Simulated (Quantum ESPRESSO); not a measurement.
## TaIn2S2: work function with PBE

The system is TaIn2S2, a slab with vacuum.

```
In S Ta
1.0
     3.31575    0.00000    0.00000
    -1.65788    2.87152    0.00000
     0.00000    0.00000   23.83041
In S Ta
2 2 1
Direct
  0.66667 0.33333 0.31472
  0.66667 0.33333 0.68528
  0.66667 0.33333 0.43482
  0.66667 0.33333 0.56518
  0.00000 0.00000 0.50000
```

```json
{"Program": "Quantum ESPRESSO 7.5", "Task": "work function", "Functional": "PBE", "Potentials or basis": "PseudoDojo 0.4.1 SR PBE standard", "Cutoff": "952 eV", "Density cutoff": "3810 eV", "k mesh": "9 × 9 × 1", "Occupations": "fermi-dirac, width 0.05 eV", "Spin": "no spin polarisation", "Boundary across the vacuum": "none", "Mixing mode": "local-TF", "Mixing beta": "0.3", "Most SCF iterations": "150", "SCF threshold": "5e-09 Ry"}
```

```
Largest force                   : 0.428 eV/Å
Band gap on the k mesh          : none (metal or under the smearing width)
Work function of the upper face : 3.45 eV
Work function of the lower face : 3.45 eV
```

Forces on the atoms (eV/Å):
```
In   0.000  0.000  0.198
S    0.000  0.000 -0.428
Ta   0.000  0.000  0.000
S    0.000  0.000  0.428
In   0.000  0.000 -0.198
```

Levels at points of the mesh, in eV from the Fermi level:
| k point | band 22 | band 23 | band 24 | band 25 | band 26 | band 27 | band 28 | band 29 |
| --- | --- | --- | --- | --- | --- | --- | --- | --- |
| (0.00, 0.00, 0.00) | -2.99 | -1.94 | -1.94 | -0.85 | 0.89 | 1.46 | 2.74 | 2.74 |

Wall time 2.9 min on 1 thread of Arm Neoverse V2, with other jobs on the host, peak memory 0.3 GiB.

Spin-orbit coupling is left out, which matters for the levels of Ta.
